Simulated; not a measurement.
# EuO (Fm-3m): notebook

Runs on EuO. Level: PBE+D4. Tasks: single point, equation of state.

All numbers are computed with an electronic-structure code; they aren't measurements. Logs are shortened: lines on timing, memory, paths and dates and some standing lists are left out, and cuts for length are marked.

## 1. Starting point

It takes space group Fm-3m (No. 225, cubic). Conventional cell: a = 5.144 Å, b = 5.144 Å, c = 5.144 Å, α = 90.00°, β = 90.00°, γ = 90.00°. Around Eu (site symmetry m-3m) lie 6 O at 2.57 Å. O (site symmetry m-3m) is surrounded by 6 Eu at 2.57 Å.

## 2. Single point, PBE+D4, collinear spin, ferromagnetic start, 15.99 Å³/atom (volume scaled by 0.94)

input.yaml

```yaml
crystal:
  lattice:
    - [0.0, 2.5194464923, 2.5194464923]
    - [2.5194464923, 0.0, 2.5194464923]
    - [2.5194464923, 2.5194464923, 0.0]
  atoms:
    - { symbol: Eu, position: [0.0, 0.0, 0.0], spin: 7.0 }
    - { symbol: O, position: [0.5, 0.5, 0.5] }
hamiltonian:
  xc: pbe
  pseudopotentials: { kind: paw }
  dispersion: d4
magnetization:
  spin_polarized: true
kpoints:
  mp_grid: { grid: [9, 9, 9] }
scf:
  occupations: { method: fermi_dirac, width: 0.05 }
output:
  forces: true
  stress: true
  eigenvalues: true
```

Potentials or basis: built-in PAW.

Started as:

```
$ dft run input.yaml --threads 2 --pin off --max-ram 5120MiB --backend cpu --events-out ev --progress --plain --runs-dir out
```

Log:

```text
Warning: RAYON_NUM_THREADS=2 ignored (pool sized by the plan → 2); use --threads N
Engine: dft, aarch64-unknown-linux-gnu
Pseudopotentials: kind: paw
Pseudopotential: Eu, paw, valence charge 17, recommended cutoff 420 eV (normal), Eu.paw
Pseudopotential: O, paw, valence charge 6, recommended cutoff 420 eV (normal), O.paw
Functional definition: PBE
  parameter kappa = 0.804
  parameter beta = 0.06672455060314922
  exchange = pbe_x(kappa = kappa, mu = beta*pi^2/3)
  correlation = pbe_c(beta = beta)
Crystal: 2 atoms, lattice volume = 31.985 Å³
Basis set: ecut = 420 eV, 609 PW (Γ), exchange–correlation on 48×48×48 points (8 copies of the dense FFT grid, shifted against one another)
Bands: 19, of which v1, the nominal top of the filled ones, is band 12 counted from 1 (11 counted from 0)
Symmetry: 48 space group operations
Space group: Fm-3m (ITA 225), of the structure as read, at distance tolerance 3.2e-5 Å
Magnetic group: BNS 225.116 (UNI 1618), of the structure as read, at distance tolerance 3.2e-5 Å
k-points: 35 of 729
Non-local potential: Eu, projectors of the file, l = 0: 3, l = 1: 2, l = 2: 2, l = 3: 3
Non-local potential: O, projectors of the file, l = 0: 2, l = 1: 2, l = 2: 1
PAW form: soft (Blöchl's): semilocal exchange-correlation on the pseudo side does not see the compensation charge
PAW one-centre angular grid: Eu, 590 points (default); XC on 64 Gauss nodes
PAW one-centre angular grid: O, 110 points (default); XC on 64 Gauss nodes
Initial density: superposition of atomic densities (chi_scale 0.1, normalization cell)
Starting moments: Σ|m| = 7 μB on 1 of 2 sites
Initial wavefunctions: pseudopotential atomic-orbital guess
Functional: x = pbe(κ = 0.804, μ = 0.2195149727645171), c = pbe(β = 0.06672455060314922)
SCF iter   1: F=—  HF=-9338.256024 eV  |F-HF|=—  |Δ(HF+E_count)|=         —  Δρ=6.84e-2 (↑6.39e-2 ↓6.84e-2)  dr2=5.68e0  dr2_m=2.10e-1  M=6.792 μB ∫|m|=6.863 μB  β_m=0.30  ethr=3.10e-3  ⟨swp⟩=5.7  Hψ=5463  notcnv=0
Mixer restart at iter 1: flushing history
preconditioner: auto → Kerker (q_TF=auto, 2.582 Å⁻¹)  [metal: Δε(μ)=0.025 eV  Ē_g=13.654 eV  σ=0.050 eV  W_gap=0.12  n_scr=14 (ndim 8)  ℏωp=30.1 eV  f_vac=0.000  D(μ)=3.73/eV (n_scr^D=58)]
spin=Collinear: Kerker preconditioning applied to the charge; magnetization (m = ρ↑ − ρ↓) channel mixes plain (no charge-response kernel on spin).
SCF iter   2: F=—  HF=-9337.324170 eV  |F-HF|=—  |Δ(HF+E_count)|=   9.32e-1  Δρ=3.46e-2 (↑3.26e-2 ↓3.46e-2)  dr2=1.42e0  dr2_m=1.18e-1  M=6.792 μB ∫|m|=6.895 μB  β_m=0.43  ethr=3.10e-3  ⟨swp⟩=2.2  Hψ=2893  notcnv=0  defer=74
SCF iter   3: F=—  HF=-9337.266102 eV  |F-HF|=—  |Δ(HF+E_count)|=   5.81e-2  Δρ=1.98e-2 (↑1.98e-2 ↓1.44e-2)  dr2=1.62e-1  dr2_m=3.08e-2  M=6.800 μB ∫|m|=6.949 μB  β_m=0.72  ethr=3.10e-3  ⟨swp⟩=2.5  Hψ=2596  notcnv=0  defer=74
SCF iter   4: F=—  HF=-9337.483276 eV  |F-HF|=—  |Δ(HF+E_count)|=         —  Δρ=1.03e-2 (↑1.03e-2 ↓4.00e-3)  dr2=5.37e-2  dr2_m=5.15e-3  M=6.868 μB ∫|m|=7.040 μB  β_m=0.72  ethr=7.06e-4  ⟨swp⟩=3.4  Hψ=2788  notcnv=0  defer=74
Mixer restart at iter 4: flushing history
SCF iter   5: F=—  HF=-9337.512842 eV  |F-HF|=—  |Δ(HF+E_count)|=   2.96e-2  Δρ=4.35e-3 (↑4.35e-3 ↓2.51e-3)  dr2=1.45e-2  dr2_m=6.13e-4  M=6.890 μB ∫|m|=7.065 μB  β_m=0.86  ethr=2.33e-4  ⟨swp⟩=2.6  Hψ=2802  notcnv=0  defer=74
SCF iter   6: F=—  HF=-9337.529661 eV  |F-HF|=—  |Δ(HF+E_count)|=   1.68e-2  Δρ=5.29e-3 (↑5.29e-3 ↓1.53e-3)  dr2=1.24e-2  dr2_m=1.69e-3  M=6.929 μB ∫|m|=7.109 μB  β_m=0.77  ethr=6.28e-5  ⟨swp⟩=2.9  Hψ=2574  notcnv=0  defer=74
SCF iter   7: F=—  HF=-9337.533779 eV  |F-HF|=—  |Δ(HF+E_count)|=   4.12e-3  Δρ=1.36e-3 (↑1.36e-3 ↓9.38e-4)  dr2=7.01e-4  dr2_m=1.02e-4  M=6.944 μB ∫|m|=7.128 μB  β_m=0.72  ethr=5.37e-5  ⟨swp⟩=2.5  Hψ=2727  notcnv=0  defer=74
SCF iter   8: F=—  HF=-9337.534079 eV  |F-HF|=—  |Δ(HF+E_count)|=   3.00e-4  Δρ=4.69e-4 (↑4.17e-4 ↓4.69e-4)  dr2=1.74e-4  dr2_m=9.87e-6  M=6.947 μB ∫|m|=7.133 μB  β_m=0.86  ethr=3.05e-6  ⟨swp⟩=2.0  Hψ=2290  notcnv=0  defer=74
SCF iter   9: F=—  HF=-9337.534251 eV  |F-HF|=—  |Δ(HF+E_count)|=   1.72e-4  Δρ=1.11e-4 (↑1.11e-4 ↓1.07e-4)  dr2=1.07e-5  dr2_m=6.31e-7  M=6.948 μB ∫|m|=7.136 μB  β_m=0.93  ethr=7.55e-7  ⟨swp⟩=2.0  Hψ=2067  notcnv=0  defer=74
SCF iter  10: F=—  HF=-9337.532160 eV  |F-HF|=—  |Δ(HF+E_count)|=   2.09e-3  Δρ=5.40e-5 (↑5.40e-5 ↓2.10e-5)  dr2=6.11e-7  dr2_m=2.78e-7  M=6.949 μB ∫|m|=7.137 μB  β_m=0.96  ethr=4.66e-8  ⟨swp⟩=2.0  Hψ=1857  notcnv=0  defer=74
SCF iter  11: F=—  HF=-9337.532161 eV  |F-HF|=—  |Δ(HF+E_count)|=   6.49e-7  Δρ=6.83e-6 (↑6.83e-6 ↓3.12e-6)  dr2=1.60e-8  dr2_m=3.02e-9  M=6.949 μB ∫|m|=7.137 μB  β_m=0.98  ethr=2.66e-9  ⟨swp⟩=2.0  Hψ=2145  notcnv=0  defer=74
SCF iter  12: F=-9337.532161 eV  HF=-9337.532161 eV  |F-HF|=3.19e-9  |Δ(HF+E_count)|=   1.32e-8  Δρ=3.21e-6 (↑3.21e-6 ↓1.21e-6)  dr2=4.36e-9  dr2_m=6.71e-10  M=6.949 μB ∫|m|=7.137 μB  ethr=6.94e-11  ⟨swp⟩=5.9  Hψ=5471  notcnv=0
SCF 1 converged in 12 iterations: F = -9337.532161 eV  dr2 = 4.36e-9
SCF converged after 12 iterations
Magnetization: 6.9490 μB (14.9745 up, 8.0255 down)
Absolute magnetization: 7.1374 μB (∫|ρ↑−ρ↓|, with the PAW one-centre terms)
Spin contamination: 0.0153 ħ² per cell (⟨S²⟩ above its minimum at these occupations)
Per-site moments (μB) at R_I (Å): [(6.569058288316577, 1.03927167807375), (-0.0770067364158573, 1.03927167807375)]
Free energy (F): -9337.532161 eV
Harris-Foulkes:  -9337.532161 eV  (|F-HF|=3.19e-9)
Internal energy: -9337.520402 eV  (E = F + TS)
E sigma→0 (E₀):  -9337.526281 eV
Entropy (-TS):   -0.011759 eV (-5.879 meV/atom)
Fermi energy:    15.094532 eV
--- Per-component energies (eV) ---
  E_band       = 83.811556
  E_kinetic    = 534.254920
  E_local      = -1871.038732  (includes V_loc(G=0)·N_el)
  E_nonlocal   = 511.753486
  E_hartree    = 731.209257
  E_xc         = -255.742364
  E_vxc        = -303.218786  (∫ρ·V_xc dr)
  E_paw        = -6540.717337  (= ΣΔE_a)
  E_vpaw       = -250.362816  (= ΣTr[D̂ρ^β])
  E_aug_tail   = 0.002416  (compensation charges beyond the density's cutoff)
  E_ewald      = -2446.742452
  E_disp       = -0.499597  (pairwise vdW)
  E_smearing   = -0.011759  (= −TS)
  E_closure    = 0.000000  (closes the sum)
  Σ components = -9337.532161   (vs F -9337.532161, Δ=0.00e0)
--- Forces (eV/Å), atoms counted from 1 ---
  atom   1  Eu    -0.00000000     0.00000000     0.00000000
  atom   2  O      0.00000000    -0.00000000    -0.00000000
  max |Σ_I F_I| component: 2.16e-29 eV/Å
--- Stress (GPa, compression-positive) ---
       -1.252690      -0.000000       0.000000
        0.000000      -1.252690       0.000000
        0.000000       0.000000      -1.252690
  P = ⅓ Tr σ = -1.2527 GPa (-12.527 kbar)
--- Band table (eV; the first three rows and the last of 70) ---
  k-point 0 ↑: bands = ["-26.4046", "-4.7236", "-4.7236", "-4.7236", "-3.8805", "11.0315", "11.0315", "11.0315", "14.3387", "14.7973", "14.7973", "14.7973", "14.9837", "15.1438", "15.1438", "15.1438", "16.6922", "16.6922", "16.6922"]
  k-point 1 ↑: bands = ["-26.3907", "-5.2188", "-4.7357", "-4.7357", "-3.4208", "10.6399", "10.8796", "10.8796", "14.3208", "14.7428", "14.7428", "14.7984", "14.9821", "15.0523", "15.0523", "15.6717", "16.7487", "17.0077", "17.0077"]
  k-point 2 ↑: bands = ["-26.3551", "-5.9116", "-4.7660", "-4.7660", "-2.8190", "9.8713", "10.5228", "10.5228", "14.3135", "14.6436", "14.6436", "14.8012", "14.8500", "14.9037", "14.9037", "16.9003", "17.1019", "17.8040", "17.8040"]
  k-point 34 ↓: bands = ["-23.1933", "-4.7920", "-3.2230", "-3.2063", "-1.7882", "10.0006", "10.9728", "11.0873", "16.9500", "17.8908", "19.2016", "19.2187", "19.3668", "19.4299", "19.4428", "19.8338", "20.0109", "20.8102", "23.3237"]
```

It took 2.5 s on 2 threads of Arm Neoverse V2, shared host; peak memory 0.35 GiB.

Results:

```
Free energy            : -9337.5322 eV
Pressure               : -1.3 GPa
Band gap on the k mesh : none (metal or under the smearing width)
Net moment             : 6.95 μB per cell
Absolute moment        : 7.14 μB per cell
Site moments           : Eu +6.57; O -0.08 μB
```

Caveat: the pressure holds a Pulay correction of +0.5 GPa for the finite cutoff; spin-orbit coupling is left out, which moves the levels of the heavy elements; a cell with one magnetic atom can't hold antiferromagnetic order, which such compounds often take; without U or exact exchange the f levels are misplaced, which can close gaps and shift moments and volumes; pairwise dispersion overbinds metals, which lowers pressure and volume.

## 3. Single point, PBE+D4, collinear spin, ferromagnetic start, 16.33 Å³/atom (volume scaled by 0.96)

input.yaml, as its differences from that of step 2:

```diff
@@ -2,5 +2,5 @@
   lattice:
-    - [0.0, 2.5194464923, 2.5194464923]
-    - [2.5194464923, 0.0, 2.5194464923]
-    - [2.5194464923, 2.5194464923, 0.0]
+    - [0.0, 2.5371896578, 2.5371896578]
+    - [2.5371896578, 0.0, 2.5371896578]
+    - [2.5371896578, 2.5371896578, 0.0]
   atoms:
```

Potentials or basis: built-in PAW.

Started as:

```
$ dft run input.yaml --threads 2 --pin off --max-ram 5120MiB --backend cpu --events-out ev --progress --plain --runs-dir out
```

It took 2.1 s on 2 threads of Arm Neoverse V2, shared host; peak memory 0.35 GiB.

The run converged. Its results:

| Property | Result |
| --- | --- |
| Free energy | -9337.5226 eV |
| Pressure | -3.2 GPa |
| Band gap on the k mesh | none (metal or under the smearing width) |
| Net moment | 6.96 μB per cell |
| Absolute moment | 7.15 μB per cell |
| Site moments | Eu +6.59; O -0.08 μB |

Caveat: the pressure holds a Pulay correction of +0.4 GPa for the finite cutoff; spin-orbit coupling is left out, which moves the levels of the heavy elements; a cell with one magnetic atom can't hold antiferromagnetic order, which such compounds often take; without U or exact exchange the f levels are misplaced, which can close gaps and shift moments and volumes; pairwise dispersion overbinds metals, which lowers pressure and volume.

## 4. Single point, PBE+D4, collinear spin, ferromagnetic start, 16.67 Å³/atom (volume scaled by 0.98)

input.yaml, as its differences from that of step 3:

```diff
@@ -2,5 +2,5 @@
   lattice:
-    - [0.0, 2.5371896578, 2.5371896578]
-    - [2.5371896578, 0.0, 2.5371896578]
-    - [2.5371896578, 2.5371896578, 0.0]
+    - [0.0, 2.5546880705, 2.5546880705]
+    - [2.5546880705, 0.0, 2.5546880705]
+    - [2.5546880705, 2.5546880705, 0.0]
   atoms:
```

Started as:

```
$ dft run input.yaml --threads 2 --pin off --max-ram 5120MiB --backend cpu --events-out ev --progress --plain --runs-dir out
```

Wall time 2.2 s (2 threads of Arm Neoverse V2, shared host); peak memory 0.36 GiB.

It converged, with:

| Quantity | Value |
| --- | --- |
| Free energy | -9337.5054 eV |
| Pressure | -4.9 GPa |
| Band gap on the k mesh | none (metal or under the smearing width) |
| Net moment | 6.97 μB per cell |
| Absolute moment | 7.16 μB per cell |
| Site moments | Eu +6.60; O -0.08 μB |

Caveat: the pressure holds a Pulay correction of +0.4 GPa for the finite cutoff; spin-orbit coupling is left out, which moves the levels of the heavy elements; a cell with one magnetic atom can't hold antiferromagnetic order, which such compounds often take; without U or exact exchange the f levels are misplaced, which can close gaps and shift moments and volumes; pairwise dispersion overbinds metals, which lowers pressure and volume.

## 5. Single point, PBE+D4, collinear spin, ferromagnetic start, 17.01 Å³/atom

input.yaml, as its differences from that of step 4:

```diff
@@ -2,5 +2,5 @@
   lattice:
-    - [0.0, 2.5546880705, 2.5546880705]
-    - [2.5546880705, 0.0, 2.5546880705]
-    - [2.5546880705, 2.5546880705, 0.0]
+    - [0.0, 2.57195, 2.57195]
+    - [2.57195, 0.0, 2.57195]
+    - [2.57195, 2.57195, 0.0]
   atoms:
@@ -22 +22,5 @@
   eigenvalues: true
+  write_density: true
+  write_potential: true
+  elf: true
+  volumetric_format: npy
```

Started as:

```
$ dft run input.yaml --threads 2 --pin off --max-ram 5120MiB --backend cpu --events-out ev --progress --plain --runs-dir out
```

It took 2.5 s on 2 threads of Arm Neoverse V2, shared host; peak memory 0.36 GiB.

It converged, with:

```
Free energy            : -9337.4813 eV
Pressure               : -6.4 GPa
Band gap on the k mesh : none (metal or under the smearing width)
Net moment             : 6.98 μB per cell
Absolute moment        : 7.17 μB per cell
Site moments           : Eu +6.62; O -0.08 μB
```

Caveat: the pressure holds a Pulay correction of +0.4 GPa for the finite cutoff; spin-orbit coupling is left out, which moves the levels of the heavy elements; a cell with one magnetic atom can't hold antiferromagnetic order, which such compounds often take; without U or exact exchange the f levels are misplaced, which can close gaps and shift moments and volumes; pairwise dispersion overbinds metals, which lowers pressure and volume.

## 6. Single point, PBE+D4, collinear spin, ferromagnetic start, 17.35 Å³/atom (volume scaled by 1.02)

input.yaml, as its differences from that of step 5:

```diff
@@ -2,5 +2,5 @@
   lattice:
-    - [0.0, 2.57195, 2.57195]
-    - [2.57195, 0.0, 2.57195]
-    - [2.57195, 2.57195, 0.0]
+    - [0.0, 2.5889832779, 2.5889832779]
+    - [2.5889832779, 0.0, 2.5889832779]
+    - [2.5889832779, 2.5889832779, 0.0]
   atoms:
@@ -22,5 +22 @@
   eigenvalues: true
-  write_density: true
-  write_potential: true
-  elf: true
-  volumetric_format: npy
```

Potentials or basis: built-in PAW.

Started as:

```
$ dft run input.yaml --threads 2 --pin off --max-ram 5120MiB --backend cpu --events-out ev --progress --plain --runs-dir out
```

Run time: 2.2 s. Hardware: 2 threads of Arm Neoverse V2, shared host; peak memory 0.35 GiB.

Results (log left out):

* Free energy: -9337.4509 eV
* Pressure: -7.8 GPa
* Band gap on the k mesh: none (metal or under the smearing width)
* Net moment: 6.98 μB per cell
* Absolute moment: 7.17 μB per cell
* Site moments: Eu +6.63; O -0.08 μB

Caveat: the pressure holds a Pulay correction of +0.4 GPa for the finite cutoff; spin-orbit coupling is left out, which moves the levels of the heavy elements; a cell with one magnetic atom can't hold antiferromagnetic order, which such compounds often take; without U or exact exchange the f levels are misplaced, which can close gaps and shift moments and volumes; pairwise dispersion overbinds metals, which lowers pressure and volume.

## 7. Single point, PBE+D4, collinear spin, ferromagnetic start, 17.69 Å³/atom (volume scaled by 1.04)

input.yaml, as its differences from that of step 6:

```diff
@@ -2,5 +2,5 @@
   lattice:
-    - [0.0, 2.5889832779, 2.5889832779]
-    - [2.5889832779, 0.0, 2.5889832779]
-    - [2.5889832779, 2.5889832779, 0.0]
+    - [0.0, 2.6057953287, 2.6057953287]
+    - [2.6057953287, 0.0, 2.6057953287]
+    - [2.6057953287, 2.6057953287, 0.0]
   atoms:
@@ -22 +22,5 @@
   eigenvalues: true
+  write_density: true
+  write_potential: true
+  elf: true
+  volumetric_format: npy
```

Started as:

```
$ dft run input.yaml --threads 2 --pin off --max-ram 5120MiB --backend cpu --events-out ev --progress --plain --runs-dir out
```

It took 2.8 s on 2 threads of Arm Neoverse V2, shared host; peak memory 0.36 GiB.

It converged, with:

```yaml
Free_energy: -9337.4153 eV
Pressure: -9.0 GPa
Band_gap_on_the_k_mesh: none (metal or under the smearing width)
Net_moment: 6.99 μB per cell
Absolute_moment: 7.18 μB per cell
Site_moments: Eu +6.65; O -0.08 μB
```

Caveat: the pressure holds a Pulay correction of +0.4 GPa for the finite cutoff; spin-orbit coupling is left out, which moves the levels of the heavy elements; a cell with one magnetic atom can't hold antiferromagnetic order, which such compounds often take; without U or exact exchange the f levels are misplaced, which can close gaps and shift moments and volumes; pairwise dispersion overbinds metals, which lowers pressure and volume.

## 8. Single point, PBE+D4, collinear spin, ferromagnetic start, 18.03 Å³/atom (volume scaled by 1.06)

input.yaml, as its differences from that of step 7:

```diff
@@ -2,5 +2,5 @@
   lattice:
-    - [0.0, 2.6057953287, 2.6057953287]
-    - [2.6057953287, 0.0, 2.6057953287]
-    - [2.6057953287, 2.6057953287, 0.0]
+    - [0.0, 2.6223931986, 2.6223931986]
+    - [2.6223931986, 0.0, 2.6223931986]
+    - [2.6223931986, 2.6223931986, 0.0]
   atoms:
```

Started as:

```
$ dft run input.yaml --threads 2 --pin off --max-ram 5120MiB --backend cpu --events-out ev --progress --plain --runs-dir out
```

Wall time 2.8 s (2 threads of Arm Neoverse V2, shared host); peak memory 0.36 GiB.

It converged, with:

```
Free energy            : -9337.3749 eV
Pressure               : -10.0 GPa
Band gap on the k mesh : none (metal or under the smearing width)
Net moment             : 6.99 μB per cell
Absolute moment        : 7.18 μB per cell
Site moments           : Eu +6.66; O -0.08 μB
```

Caveat: the pressure holds a Pulay correction of +0.4 GPa for the finite cutoff; spin-orbit coupling is left out, which moves the levels of the heavy elements; a cell with one magnetic atom can't hold antiferromagnetic order, which such compounds often take; without U or exact exchange the f levels are misplaced, which can close gaps and shift moments and volumes; pairwise dispersion overbinds metals, which lowers pressure and volume.

## 9. Equation of state, PBE+D4, collinear spin, ferromagnetic start

Potentials or basis: built-in PAW.

No new run: the results of the series are fitted here.

Results:

```yaml
Equilibrium_volume: "15.79 Å³/atom (rough: see the caveat)"
Bulk_modulus: 103 GPa (rough)
```

Energy against volume, from the lowest point:
| volume (Å³/atom) | energy (meV/atom) |
| --- | --- |
| 15.992 | 0.00 |
| 16.333 | 4.78 |
| 16.673 | 13.40 |
| 17.013 | 25.44 |
| 17.354 | 40.61 |
| 17.694 | 58.45 |
| 18.034 | 78.64 |

Caveat: the minimum lies near or beyond the end of the volumes run; spin-orbit coupling is left out, which moves the levels of the heavy elements; without U or exact exchange the f levels are misplaced, which can close gaps and shift moments and volumes.
